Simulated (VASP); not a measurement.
# SnS2 (Berndtite-2T) (P-3m1) in VASP: further runs

The runs below take SnS2 (Berndtite-2T) through single point, with PBE.

Program: VASP 6.6.1. These are calculated values, not measurements. Logs are shortened: lines on timing, memory, paths and dates and some standing lists are left out, and cuts for length are marked.

### Step 1. The crystal as given

Symmetry: P-3m1, No. 164, trigonal system. Conventional cell: a = 3.639 Å, b = 3.639 Å, c = 5.868 Å, α = 90.00°, β = 90.00°, γ = 120.00°. Sn (site symmetry -3m) is surrounded by 6 S at 2.56 Å. S (site symmetry 3m) has 3 Sn at 2.56 Å as nearest neighbours.

### Step 2. Single point, PBE, spin-orbit coupling, no magnetisation

INCAR

```
SYSTEM = SnS2
ALGO     = Normal         ! electronic algorithm
EDIFF    = 1E-7           ! SCF threshold, eV
ENCUT    = 400            ! plane-wave cutoff, eV
GGA      = PE             ! functional
GGA_COMPAT= .FALSE.      
ISIF     = 2              ! what is computed and relaxed
ISMEAR   = 0              ! smearing method
LASPH    = .TRUE.         ! aspherical terms in the spheres
LCHARG   = .FALSE.        ! write CHGCAR
LORBIT   = 11             ! projections on sites
LREAL    = .FALSE.        ! projectors in reciprocal space
LSORBIT  = .TRUE.         ! spin-orbit coupling
LWAVE    = .FALSE.        ! write WAVECAR
MAGMOM   = 0 0 0 0 0 0 0 0 0 ! initial moments
NBANDS   = 42             ! bands
NELM     = 100            ! most SCF steps
PREC     = Accurate       ! precision mode
SIGMA    = 0.02           ! smearing width, eV
```

KPOINTS

```
k-points
0
G
  6 6 4
  0 0 0
```

POSCAR

```
SnS2
1.0
    3.6390000000      0.0000000000      0.0000000000
   -1.8195000000      3.1514664444      0.0000000000
    0.0000000000      0.0000000000      5.8680000000
Sn S
1 2
Direct
    0.0000000000      0.0000000000      0.0000000000
    0.6666666667      0.3333333333      0.7500000000
    0.3333333333      0.6666666667      0.2500000000
```

Potentials or basis: VASP PAW PBE potentials, release 64 (Sn_d, S).

The run is started by

```
> cat potpaw_PBE.64/Sn_d/POTCAR potpaw_PBE.64/S/POTCAR > POTCAR
> mpirun -np 1 vasp_ncl > vasp.out
```

OUTCAR:

```text
SYSTEM = SnS2
   EDIFF = 1E-7
   ENCUT = 400
   GGA = PE
   ISIF = 2
   ISMEAR = 0
   LASPH = .TRUE.
   LORBIT = 11
   LREAL = .FALSE.
   LSORBIT = .TRUE.
   NELM = 100
   PREC = Accurate

 Found     24 irreducible k-points:

 Following reciprocal coordinates:
            Coordinates               Weight
  0.000000  0.000000  0.000000      1.000000
  0.166667  0.000000  0.000000      6.000000
  0.333333  0.000000  0.000000      6.000000
  0.500000  0.000000  0.000000      3.000000
  0.166667  0.166667  0.000000      6.000000
  0.333333  0.166667  0.000000     12.000000
   k-points           NKPTS =     24   k-points in BZ     NKDIM =     24   number of bands    NBANDS=     42
   number of dos      NEDOS =    301   number of ions     NIONS =      3
   total plane-waves  NPLWV =  23040
   dimension x,y,z NGX =    24 NGY =   24 NGZ =   40
   dimension x,y,z NGXF=    48 NGYF=   48 NGZF=   80
   ions per type =               1   2
   NGX,Y,Z   is equivalent  to a cutoff of  10.96, 10.96, 11.33 a.u.
   NGXF,Y,Z  is equivalent  to a cutoff of  21.93, 21.93, 22.66 a.u.
 SYSTEM =  SnS2
   PREC   = accura    normal or accurate (medium, high low for compatibility)
   ISTART =      0    job   : 0-new  1-cont  2-samecut
   ICHARG =      2    charge: 1-file 2-atom 10-const
   ISPIN  =      1    spin polarized calculation?
   LNONCOLLINEAR =      T non collinear calculations
   LSORBIT =      T    spin-orbit coupling
   LASPH  =      T    aspherical Exc in radial PAW
   ENCUT  =  400.0 eV  29.40 Ry    5.42 a.u.   5.93  5.93  9.57*2*pi/ulx,y,z
   NELM   =    100;   NELMIN=  2; NELMDL= -5     # of ELM steps
   EDIFF  = 0.1E-06   stopping-criterion for ELM
   LREAL  =      F    real-space projection
   EDIFFG = 0.1E-05   stopping-criterion for IOM
   NSW    =      0    number of steps for IOM
   IBRION =     -1    ionic relax: 0-MD 1-quasi-New 2-CG
   NFREE  =      0    steps in history (QN), initial steepest desc. (CG)
   ISIF   =      2    stress and relaxation
   ISYM   =      2    0-nonsym 1-usesym 2-fastsym
   POTIM  = 0.5000    time-step for ionic-motion
   TEBEG  =    0.0;   TEEND  =   0.0 temperature during run
   PSTRESS=    0.0 pullay stress
   NELECT =      26.0000    total number of electrons
   NUPDOWN=      -1.0000    fix difference up-down
   EMIN   =  10.00;   EMAX   =-10.00  energy-range for DOS
   EFERMI =   0.00;   METHOD = LEGACY
   ISMEAR =     0;   SIGMA  =   0.02  broadening in eV -4-tet -1-fermi 0-gaus
   EFERMI_NEDOS =   21; number of points for ismear=-14 and -15
   IALGO  =     38    algorithm
   IMIX   =      4    mixing-type and parameters
     AMIX     =   0.40;   BMIX     =  1.00
     AMIX_MAG =   1.60;   BMIX_MAG =  1.00
  volume/ion in A,a.u.               =      22.43       151.38
  Fermi-wavevector in a.u.,A,eV,Ry     =   1.192352  2.253218 19.343434  1.421702
  Thomas-Fermi vector in A             =   2.328392
   LORBIT       =     11    0 simple, 1 ext, 2 COOP (PROOUT), +10 PAW based schemes
   GGA     = PE    functional components
   LHFCALC =     F    Hartree Fock is set to
   AEXX    =    0.0000 exact exchange contribution
   IVDW    =     0    specifies the selected vdW correction
   LEPSILON=     F    determine dielectric tensor
   LRPA    =     F    only Hartree local field effects (RPA)
 Gauss-broadening in eV      SIGMA  =   0.02
  energy-cutoff  :      400.00
  volume of cell :       67.30
 maximum number of plane-waves:      2496
   NGX = 11   NGY = 11   NGZ = 19

 number of electron      25.9999997 magnetization      -0.0000000     -0.0000000     -0.0000000

 number of electron      25.9999997 magnetization       0.0000000      0.0000000      0.0000000

 number of electron      25.9999997 magnetization      -0.0000000      0.0000000     -0.0000000

 number of electron      25.9999997 magnetization      -0.0000000      0.0000000      0.0000000

 Free energy of the ion-electron system (eV)
  ---------------------------------------------------
  ext. energy  EPLUGINS =         0.00000000
  ---------------------------------------------------
  free energy    TOTEN  =       -13.17837715 eV

  energy without entropy =      -13.17837715  energy(sigma->0) =      -13.17837715

 E-fermi :   4.9437     XC(G=0):  -9.6600

 val. band max:        4.8037321804   @ k =   0.0000   0.0000   0.0000
 cond. band min:       6.2802433742   @ k =   0.5000   0.0000   0.2500
 fundamental gap:      1.4765111938
 Fermi energy:         4.9436597391

 k-point     1 :       0.0000    0.0000    0.0000
  band No.  band energies     occupation
      1     -16.7332      1.00000
      2     -16.7332      1.00000
      3     -16.7049      1.00000
      4     -16.7049      1.00000
      5     -15.7210      1.00000
      6     -15.7210      1.00000
[... 30 lines left out ...]
     37      14.3508      0.00000
     38      14.3508      0.00000

 k-point     2 :       0.1667    0.0000    0.0000
  band No.  band energies     occupation
      1     -16.7307      1.00000
      2     -16.7307      1.00000
      3     -16.7066      1.00000
      4     -16.7066      1.00000
      5     -15.7185      1.00000
      6     -15.7185      1.00000
[... 30 lines left out ...]
     37      13.7891      0.00000
     38      13.7891      0.00000
[... 121 lines left out ...]
     37      12.4461      0.00000
     38      12.4461      0.00000

 k-point     6 :       0.3333    0.1667    0.0000
  band No.  band energies     occupation
      1     -16.7291      1.00000
      2     -16.7291      1.00000
      3     -16.7091      1.00000
      4     -16.7091      1.00000
      5     -15.7277      1.00000
      6     -15.7277      1.00000
[... 30 lines left out ...]
     37      13.8329      0.00000
     38      13.8329      0.00000

 [... further k-points ...]

 [bands above 38 left out]

------------------------ aborting loop because EDIFF is reached ----------------------------------------

  FORCE on cell =-STRESS in cart. coord.  units (eV):
  Direction    XX          YY          ZZ          XY          YZ          ZX
  --------------------------------------------------------------------------------------
  -------------------------------------------------------------------------------------
  Total        1.8120727      1.8120727      1.6291951      0.0000000      0.0000000      0.0000000
  in kB       43.1421073     43.1421073     38.7881286      0.0000000      0.0000000      0.0000000
  external PRESSURE =      41.6907811 kB  Pullay stress =       0.0000000 kB

 VOLUME and BASIS-vectors are now :
 -----------------------------------------------------------------------------
  energy-cutoff  :      400.00
  volume of cell :       67.30
      direct lattice vectors                 reciprocal lattice vectors
     3.639000000  0.000000000  0.000000000     0.274800769  0.158656298  0.000000000
    -1.819500000  3.151466444  0.000000000     0.000000000  0.317312596  0.000000000
     0.000000000  0.000000000  5.868000000     0.000000000  0.000000000  0.170415815

 POSITION                                       TOTAL-FORCE (eV/Angst)
 -----------------------------------------------------------------------------------
      0.00000      0.00000      0.00000        -0.000000      0.000000     -0.000000
      1.81950      1.05049      4.40100         0.000000      0.000000     -0.236473
     -0.00000      2.10098      1.46700         0.000000     -0.000000      0.236473
 -----------------------------------------------------------------------------------
    total drift:                               -0.000000      0.000000     -0.000000

  FREE ENERGIE OF THE ION-ELECTRON SYSTEM (eV)
  ---------------------------------------------------
  free  energy   TOTEN  =       -13.1783771541 eV

  energy  without entropy=      -13.1783771541  energy(sigma->0) =      -13.17837715

 Spin-Orbit-Coupling matrix elements

 Ion:    1  E_soc:     -0.0864091
 l=   1
     0.0000000    -0.0084030    -0.0084542
    -0.0084030     0.0000000    -0.0084030
    -0.0084542    -0.0084030     0.0000000
 l=   2
     0.0000000    -0.0011908     0.0000000    -0.0011908    -0.0048115
    -0.0011908     0.0000000    -0.0035955    -0.0011788    -0.0011908
     0.0000000    -0.0035955     0.0000000    -0.0035955     0.0000000
    -0.0011908    -0.0011788    -0.0035955     0.0000000    -0.0011908
    -0.0048115    -0.0011908     0.0000000    -0.0011908     0.0000000
 l=   3
     0.0000000     0.0000000     0.0000000     0.0000000     0.0000000     0.0000000     0.0000000
     0.0000000     0.0000000     0.0000000     0.0000000     0.0000000     0.0000000     0.0000000
     0.0000000     0.0000000     0.0000000     0.0000000     0.0000000     0.0000000     0.0000000
     0.0000000     0.0000000     0.0000000     0.0000000     0.0000000     0.0000000     0.0000000
     0.0000000     0.0000000     0.0000000     0.0000000     0.0000000     0.0000000     0.0000000
     0.0000000     0.0000000     0.0000000     0.0000000     0.0000000     0.0000000     0.0000000
     0.0000000     0.0000000     0.0000000     0.0000000     0.0000000     0.0000000     0.0000000

 Ion:    2  E_soc:     -0.0021612
 l=   1
     0.0000000    -0.0003605    -0.0003595
    -0.0003605     0.0000000    -0.0003605
    -0.0003595    -0.0003605     0.0000000
 l=   2
     0.0000000     0.0000000     0.0000000     0.0000000     0.0000000
     0.0000000     0.0000000     0.0000000     0.0000000     0.0000000
     0.0000000     0.0000000     0.0000000     0.0000000     0.0000000
     0.0000000     0.0000000     0.0000000     0.0000000     0.0000000
     0.0000000     0.0000000     0.0000000     0.0000000     0.0000000
 l=   3
     0.0000000     0.0000000     0.0000000     0.0000000     0.0000000     0.0000000     0.0000000
     0.0000000     0.0000000     0.0000000     0.0000000     0.0000000     0.0000000     0.0000000
     0.0000000     0.0000000     0.0000000     0.0000000     0.0000000     0.0000000     0.0000000
     0.0000000     0.0000000     0.0000000     0.0000000     0.0000000     0.0000000     0.0000000
     0.0000000     0.0000000     0.0000000     0.0000000     0.0000000     0.0000000     0.0000000
     0.0000000     0.0000000     0.0000000     0.0000000     0.0000000     0.0000000     0.0000000
     0.0000000     0.0000000     0.0000000     0.0000000     0.0000000     0.0000000     0.0000000

 Ion:    3  E_soc:     -0.0021612
 l=   1
     0.0000000    -0.0003605    -0.0003595
    -0.0003605     0.0000000    -0.0003605
    -0.0003595    -0.0003605     0.0000000
 l=   2
     0.0000000     0.0000000     0.0000000     0.0000000     0.0000000
     0.0000000     0.0000000     0.0000000     0.0000000     0.0000000
     0.0000000     0.0000000     0.0000000     0.0000000     0.0000000
     0.0000000     0.0000000     0.0000000     0.0000000     0.0000000
     0.0000000     0.0000000     0.0000000     0.0000000     0.0000000
 l=   3
     0.0000000     0.0000000     0.0000000     0.0000000     0.0000000     0.0000000     0.0000000
     0.0000000     0.0000000     0.0000000     0.0000000     0.0000000     0.0000000     0.0000000
     0.0000000     0.0000000     0.0000000     0.0000000     0.0000000     0.0000000     0.0000000
     0.0000000     0.0000000     0.0000000     0.0000000     0.0000000     0.0000000     0.0000000
     0.0000000     0.0000000     0.0000000     0.0000000     0.0000000     0.0000000     0.0000000
     0.0000000     0.0000000     0.0000000     0.0000000     0.0000000     0.0000000     0.0000000
     0.0000000     0.0000000     0.0000000     0.0000000     0.0000000     0.0000000     0.0000000

 total charge

# of ion       s       p       d       tot
------------------------------------------
    1        1.017   1.058  10.152  12.228
    2        1.366   2.345   0.000   3.710
    3        1.366   2.345   0.000   3.710
--------------------------------------------------
tot          3.748   5.748  10.152  19.649

 magnetization (x)

# of ion       s       p       d       tot
------------------------------------------
    1       -0.000   0.000  -0.000  -0.000
    2        0.000   0.000   0.000   0.000
    3        0.000   0.000   0.000   0.000
--------------------------------------------------
tot          0.000   0.000  -0.000   0.000

 magnetization (y)

# of ion       s       p       d       tot
------------------------------------------
    1        0.000  -0.000   0.000  -0.000
    2        0.000  -0.000   0.000  -0.000
    3        0.000  -0.000   0.000  -0.000
--------------------------------------------------
tot          0.000  -0.000   0.000  -0.000

 magnetization (z)

# of ion       s       p       d       tot
------------------------------------------
    1       -0.000   0.000   0.000  -0.000
    2        0.000   0.000   0.000   0.000
    3        0.000   0.000   0.000   0.000
--------------------------------------------------
tot         -0.000   0.000   0.000  -0.000
```

Wall time 66 s (1 thread of AMD EPYC 9R45 (Zen 5), shared host); peak memory 0.25 GiB.

These settings aren't checked as converged: the numbers below hold their error.

What came out:

```yaml
Free_energy: -13.1784 eV
Pressure: 4.2 GPa
Largest_force: 0.236 eV/Å
Valence_electrons_inside_the_program's_atomic_spheres: Sn 12.23; S 3.71
```

Caveat: this functional lacks dispersion, which binds the layers, so the pressure and a relaxed spacing across them are unreliable.

### Step 3. Single point, PBE, spin-orbit coupling, no magnetisation

INCAR: that of step 2 with these lines changed.

```diff
@@ -3,3 +3,3 @@
 EDIFF    = 1E-7           ! SCF threshold, eV
-ENCUT    = 400            ! plane-wave cutoff, eV
+ENCUT    = 650            ! plane-wave cutoff, eV
 GGA      = PE             ! functional
```

KPOINTS

```
k-points
0
G
  5 5 3
  0 0 0
```

POSCAR is that of step 2.

Potentials or basis: VASP PAW PBE potentials, release 64 (Sn_d, S).

The run is started by

```
> cat potpaw_PBE.64/Sn_d/POTCAR potpaw_PBE.64/S/POTCAR > POTCAR
> mpirun -np 1 vasp_ncl > vasp.out
```

Run time: 72 s. Hardware: 1 thread of AMD EPYC 9R45 (Zen 5), shared host; peak memory 0.37 GiB.

The run converged, but some of its settings lie outside the range that counts as converged, so its numbers aren't taken as properties of the crystal.

Results:

* Free energy: -13.1620 eV
* Pressure: 4.3 GPa
* Largest force: 0.213 eV/Å
* Valence electrons inside the program's atomic spheres: Sn 12.23; S 3.71

Caveat: the k mesh is coarse (spacing up to 0.40 Å⁻¹), so the values aren't converged; this functional lacks dispersion, which binds the layers, so the pressure and a relaxed spacing across them are unreliable.

### Step 4. Single point, PBE, spin-orbit coupling, no magnetisation

INCAR: that of step 3 with these lines changed.

```diff
@@ -3,3 +3,3 @@
 EDIFF    = 1E-7           ! SCF threshold, eV
-ENCUT    = 650            ! plane-wave cutoff, eV
+ENCUT    = 400            ! plane-wave cutoff, eV
 GGA      = PE             ! functional
```

KPOINTS

```
k-points
0
G
  7 7 4
  0 0 0
```

POSCAR is that of step 3.

The run is started by

```
> cat potpaw_PBE.64/Sn_d/POTCAR potpaw_PBE.64/S/POTCAR > POTCAR
> mpirun -np 1 vasp_ncl > vasp.out
```

It took 74 s on 1 thread of AMD EPYC 9R45 (Zen 5), shared host; peak memory 0.25 GiB.

These settings aren't checked as converged: the numbers below hold their error.

What came out:

| Item | Value |
| --- | --- |
| Free energy | -13.1824 eV |
| Pressure | 4.2 GPa |
| Largest force | 0.240 eV/Å |
| Valence electrons inside the program's atomic spheres | Sn 12.23; S 3.71 |

Caveat: this functional lacks dispersion, which binds the layers, so the pressure and a relaxed spacing across them are unreliable.

### Step 5. Single point, PBE, spin-orbit coupling, no magnetisation

INCAR: that of step 4 with these lines changed.

```diff
@@ -2,3 +2,3 @@
 ALGO     = Normal         ! electronic algorithm
-EDIFF    = 1E-7           ! SCF threshold, eV
+EDIFF    = 1E-4           ! SCF threshold, eV
 ENCUT    = 400            ! plane-wave cutoff, eV
```

KPOINTS is that of step 4.

POSCAR is that of step 4.

The run is started by

```
> cat potpaw_PBE.64/Sn_d/POTCAR potpaw_PBE.64/S/POTCAR > POTCAR
> mpirun -np 1 vasp_ncl > vasp.out
```

It took 48 s on 1 thread of AMD EPYC 9R45 (Zen 5), shared host; peak memory 0.25 GiB.

The run converged, but some of its settings lie outside the range that counts as converged, so its numbers aren't taken as properties of the crystal.

Results:

| Property | Result |
| --- | --- |
| Free energy | -13.1823 eV |
| Pressure | 4.0 GPa |
| Largest force | 0.241 eV/Å |
| Valence electrons inside the program's atomic spheres | Sn 12.23; S 3.71 |

Caveat: this functional lacks dispersion, which binds the layers, so the pressure and a relaxed spacing across them are unreliable.

### Step 6. The reference run

An earlier run on the cell as given: functional PBEsol; potentials or basis VASP PAW PBE potentials, release 64 (Sn_d, S); cutoff 520 eV; k mesh 8 × 8 × 5; occupations fermi-dirac, width 0.05 eV; no spin polarisation.

- Pressure: 1.1 GPa
- Largest force: 0.099 eV/Å
- Band gap on the k mesh: 1.39 eV, indirect (least direct gap 1.87 eV)
